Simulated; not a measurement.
## BiPO$_{4}$ single point

input.yaml

```yaml
crystal:
  lattice:
    - [4.95962444, 0.0, 0.0]
    - [0.0, 7.18165658, 0.0]
    - [-0.52459384, 0.0, 4.74940076]
  atoms:
    - { symbol: Bi, position: [0.1424, 0.25, 0.1671] }
    - { symbol: Bi, position: [0.8576, 0.75, 0.8329] }
    - { symbol: P, position: [0.3733, 0.75, 0.3027] }
    - { symbol: P, position: [0.6267, 0.25, 0.6973] }
    - { symbol: O, position: [0.6761, 0.75, 0.2291] }
    - { symbol: O, position: [0.3239, 0.25, 0.7709] }
    - { symbol: O, position: [0.6013, 0.25, 0.3655] }
    - { symbol: O, position: [0.3987, 0.75, 0.6345] }
    - { symbol: O, position: [0.2102, 0.5802, 0.175] }
    - { symbol: O, position: [0.7898, 0.0802, 0.825] }
    - { symbol: O, position: [0.7898, 0.4198, 0.825] }
    - { symbol: O, position: [0.2102, 0.9198, 0.175] }
  symmetry: { tolerance: 0.0003 }
kpoints:
  mp_grid: { grid: [5, 4, 6], shift: [0, 0, 0] }
  band_path:
    path:
      - [0.0, 0.0, 0.0]
      - [0.0, -0.5, 0.0]
      - [0.5, -0.5, 0.0]
      - [0.5, 0.0, 0.0]
      - [0.0, 0.0, 0.0]
      - [0.5, 0.0, -0.5]
      - [0.5, -0.5, -0.5]
      - [0.0, -0.5, 0.0]
      - [0.0, -0.5, -0.5]
      - [0.0, 0.0, -0.5]
      - [0.0, 0.0, 0.0]
    npoints: 6
magnetization:
  spin_polarized: false
scf:
  occupations: { method: gaussian, width: 0.1192 }
  lower_state_search: "off"
  max_iter: 200
hamiltonian:
  pseudopotentials: { kind: paw }
  xc: lda
basis:
  ecutwfc: 420
  fft_grid_basis: typed
output:
  forces: true
  stress: true
  eigenvalues: true
  bader: true
  populations: true
  elf: true
  write_potential: true
  volumetric_format: npy
  dos:
    e_range: [-12, 8]
    de: 0.05
    projected: { site_lists: { Bi: [Bi], O: [O], P: [P] } }
checkpoint:
  read: saved_state
```

The run starts from an earlier solution of this cell. 

Excerpt of what it printed:

```
SCF iter   1: F=—  Δρ=7.71e-4  dr2=3.31e-4
SCF iter   2: F=—  Δρ=3.84e-4  dr2=8.17e-5
SCF iter   3: F=—  Δρ=1.14e-4  dr2=1.77e-5
SCF iter   4: F=—  Δρ=2.98e-5  dr2=1.39e-6
SCF iter   5: F=—  Δρ=1.84e-5  dr2=3.94e-7
SCF iter   6: F=-30069.0948 eV  Δρ=6.51e-6  dr2=2.24e-8
Free energy (F): -30069.0948 eV
Harris-Foulkes:  -30069.0948 eV  (|F-HF|=2.45e-8)
Internal energy: -30069.0948 eV  (E = F + TS)
E sigma→0 (E₀):  -30069.0948 eV
Fermi energy:    7.3975 eV
--- Forces (eV/Å), atoms counted from 1 ---
  atom   1  Bi     0.3198     0.0000    -0.2959
  atom   2  Bi    -0.3198     0.0000     0.2959
  atom   3  P      0.4611     0.0000     0.7892
  atom   4  P     -0.4611     0.0000    -0.7892
  atom   5  O     -0.8438     0.0000     0.2170
  atom   6  O      0.8438     0.0000    -0.2170
  atom   7  O     -0.2833     0.0000     1.4240
  atom   8  O      0.2833     0.0000    -1.4240
  atom   9  O      0.0087     0.2594     0.0428
  atom  10  O     -0.0087     0.2594    -0.0428
  atom  11  O     -0.0087    -0.2594    -0.0428
  atom  12  O      0.0087    -0.2594     0.0428
--- Stress (GPa, compression-positive) ---
       -9.8376       0.0000      -1.0016
        0.0000      -7.5616       0.0000
       -1.0016       0.0000     -10.5341
  P = ⅓ Tr σ = -9.3111 GPa (-93.111 kbar)
--- Bader charges: 12 sites ---
  site symbol  charge [e]  shift [e]
     0     Bi      2.0280     0.0007
     1     Bi      2.0280     0.0007
     2      P      3.6627     0.0072
     3      P      3.6627     0.0072
     4      O     -1.3985     0.0016
     5      O     -1.3985     0.0016
     6      O     -1.4159     0.0022
     7      O     -1.4159     0.0022
     8      O     -1.4381     0.0021
     9      O     -1.4381     0.0021
    10      O     -1.4381     0.0021
    11      O     -1.4381     0.0021
```

Origin: a database entry at a rescaled volume.

The run behind this (12 atoms in its input) took 3.1 min of wall time on one thread (processor not recorded). The program was a development build.
